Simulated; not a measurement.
Bulk crystal (AlCu) after relaxation:

```cif
data_structure
_symmetry_space_group_name_H-M 'C2/m'
_symmetry_Int_Tables_number 12
_cell_length_a 12.0960
_cell_length_b 4.1033
_cell_length_c 6.9190
_cell_angle_alpha 90.000
_cell_angle_beta 124.782
_cell_angle_gamma 90.000
_cell_volume 282.05
loop_
_atom_site_label
_atom_site_type_symbol
_atom_site_symmetry_multiplicity
_atom_site_Wyckoff_symbol
_atom_site_fract_x
_atom_site_fract_y
_atom_site_fract_z
_atom_site_occupancy
Al1 Al 2 d 0.00000 0.50000 0.50000 1
Al2 Al 4 i 0.15565 0.00000 0.85056 1
Al3 Al 4 i 0.37820 0.00000 0.76165 1
Cu1 Cu 2 a 0.00000 0.00000 0.00000 1
Cu2 Cu 4 i 0.75815 0.50000 0.27547 1
Cu3 Cu 4 i 0.10902 0.00000 0.44609 1
```

Miller indices refer to the conventional cell of C2/m (No. 12), a = 12.096 Å, b = 4.103 Å, c = 6.919 Å, α = 90.00°, β = 124.78°, γ = 90.00°.

Consider the (101̅) slab of 20 planes, 13.5 Å thick with 15 Å of vacuum as cut; outer planes Al (top) and AlCu (bottom), all atoms relaxed.

All numbers below come from DFT PBE, scalar-relativistic, plane waves, PAW. Plane waves to 420 eV, a k mesh through Γ of 9×4×1 on the computed 40-atom cell and Gaussian smearing (0.10 eV); no spin polarisation. A dipole correction removes the field between periodic images along c.

Question: Predict the surface energy (mean of both faces).

Answer: 1.35 J/m².

Question: Predict the work function.

Answer: 4.31 eV (top), 4.37 eV (bottom).

Question: Predict the dipole of the slab along +c, per cell.

Answer: 0.01 e·Å.

Question: The top two planes lie 0.806 Å apart in the bulk. How does relaxation change this?

Answer: The spacing becomes 0.496 Å (-38.5 %).

Wall-clock times, where recorded: PBE single point (2 runs, 10 to 40 atoms), 28 s to 5.9 min each on 4 threads of Arm Neoverse V2; PBE cell relaxation (10 atoms), 19 min on one thread of AMD EPYC 7R43 (Zen 3); PBE relaxation (40 atoms), 37 min on 4 threads of Arm Neoverse V2. Launch command of the longest: `dft run input.yaml --threads 4 --pin off --max-ram 10240MiB --backend cpu --events-out ev --progress --plain --runs-dir out`. Each time covers all that its run computed. The hosts were shared, and the program was a development build.
